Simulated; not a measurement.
# Two runs on SbAs

The cell is COD entry 9001315, as deposited and not checked against the literature; nothing was relaxed. The listed cell was then made from it by scaling, straining or moving an atom.

First run: DFT, PBE, PAW with the program's default frozen-core files, scalar-relativistic.

Command: `dft run input.yaml --threads 1 --pin off --max-ram 2048MiB --backend cpu --events-out ev --progress --plain --runs-dir out` The run took 5.8 s on 1 thread of Intel(R) Xeon(R) Platinum 8488C (Sapphire Rapids), on a shared host, peak memory 0.53 GiB.

```yaml
crystal:
  lattice:
    - [2.0392354355, 1.1773531276, 3.6598661092]
    - [-2.0392354355, 1.1773531276, 3.6598661092]
    - [0.0, -2.3547062554, 3.6598661092]
  atoms:
    - { symbol: Sb, position: [0.5, 0.5, 0.5] }
    - { symbol: As, position: [0.0, 0.0, 0.0] }
kpoints:
  mp_grid: { grid: [11, 11, 11] }
scf:
  occupations: { method: fermi_dirac, width: 0.05 }
hamiltonian:
  xc: pbe
  pseudopotentials: { kind: paw }
output:
  forces: true
  stress: true
  eigenvalues: true
  efg: { contact_densities: true }
```

Result: converged; pressure -3.27 GPa; no gap on the k mesh; 6 SCF iterations.

Spin–orbit coupling is left out, though it moves levels of the heavy atoms by tenths of an eV or more.

A second run of a changed input logged this at its end:

```
Error: inconsistent input (hamiltonian.hubbard.sites[].l, hamiltonian.hubbard.sites[].shell): the file of Sb doesn't list 4f, and it can't be added: PBE doesn't bind the shell 4f of the free atom, whose level lies at +1.08 eV. Type an atom or ion with it (hamiltonian.pseudopotentials.projection_atoms), take another file or name another shell
```

Q: What was wrong with the input?

A: A U on a shell that isn't there, by this change (others could give a like log):
```diff
@@ -11,7 +11,9 @@
 scf:
   occupations: { method: fermi_dirac, width: 0.05 }
+  max_iter: 60
 hamiltonian:
   xc: pbe
   pseudopotentials: { kind: paw }
+  hubbard: { sites: [{ species: Sb, l: f, u_eff: 30.0 }] }
 output:
   forces: true
```
